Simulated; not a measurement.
# Swapping elements in the structure of Ru

Level of theory: DFT r2SCAN, scalar-relativistic, plane waves, PAW. Settings: 500 eV cutoff, 18×18×10 k-mesh, Gaussian smearing of 0.10 eV, no spin polarisation.

The relaxed crystal:

```cif
data_structure
_symmetry_space_group_name_H-M 'P 1'
_symmetry_Int_Tables_number 1
_cell_length_a 2.7025
_cell_length_b 2.7025
_cell_length_c 4.2658
_cell_angle_alpha 90.000
_cell_angle_beta 90.000
_cell_angle_gamma 120.000
_cell_volume 26.98
loop_
_atom_site_label
_atom_site_type_symbol
_atom_site_fract_x
_atom_site_fract_y
_atom_site_fract_z
_atom_site_occupancy
Ru1 Ru 0.33333 0.66667 0.25000 1
Ru2 Ru 0.66667 0.33333 0.75000 1
```

Each substitution replaces an element on all its sites; cell and atoms are then relaxed within the symmetry of the start. The crystals needn't be the stable forms of their compositions. Lengths are those of the primitive cell. Mesh and smearing follow each crystal's size and gap, and collinear spin was kept, from parallel moments, in Fe alone; the others ran without spin polarisation.

With moments and this functional the run may sit in a state above the lowest one. Spin-orbit coupling is left out, which matters for the bands and energies of heavy elements.

**Question.** Give the relaxed structure after Ru→Os.

**Answer.**
```cif
data_structure
_symmetry_space_group_name_H-M 'P 1'
_symmetry_Int_Tables_number 1
_cell_length_a 2.7363
_cell_length_b 2.7363
_cell_length_c 4.3224
_cell_angle_alpha 90.000
_cell_angle_beta 90.000
_cell_angle_gamma 120.000
_cell_volume 28.03
loop_
_atom_site_label
_atom_site_type_symbol
_atom_site_fract_x
_atom_site_fract_y
_atom_site_fract_z
_atom_site_occupancy
Os1 Os 0.33333 0.66667 0.25000 1
Os2 Os 0.66667 0.33333 0.75000 1
```
The structure is hexagonal, space group P6_3/mmc (No. 194). The conventional cell has a = 2.736 Å, b = 2.736 Å, c = 4.322 Å, α = 90.00°, β = 90.00°, γ = 120.00°. Around Os (site symmetry -6m2) lie 12 Os at 2.68 to 2.74 Å.

**Question.** Give the relaxed structure after Ru→Mo.

**Answer.**
```cif
data_structure
_symmetry_space_group_name_H-M 'P 1'
_symmetry_Int_Tables_number 1
_cell_length_a 2.7354
_cell_length_b 2.7354
_cell_length_c 4.9312
_cell_angle_alpha 90.000
_cell_angle_beta 90.000
_cell_angle_gamma 120.000
_cell_volume 31.95
loop_
_atom_site_label
_atom_site_type_symbol
_atom_site_fract_x
_atom_site_fract_y
_atom_site_fract_z
_atom_site_occupancy
Mo1 Mo 0.33333 0.66667 0.25000 1
Mo2 Mo 0.66667 0.33333 0.75000 1
```
It takes space group P6_3/mmc (No. 194, hexagonal). The conventional cell has a = 2.735 Å, b = 2.735 Å, c = 4.931 Å, α = 90.00°, β = 90.00°, γ = 120.00°. Around Mo (site symmetry -6m2) lie 12 Mo at 2.74 to 2.93 Å.

Cost: 7 of the runs behind this (r2SCAN cell relaxation; inputs of 2 atoms) needed 53 s to 4 min of wall time each (median 85 s), on one thread of various Arm Neoverse and Intel Xeon processors. Launch command: `dft run input.yaml --threads 1 --pin off --max-ram 2560MiB --backend cpu --events-out ev --progress --plain --runs-dir out`. The hosts were shared, and the program was a development build.
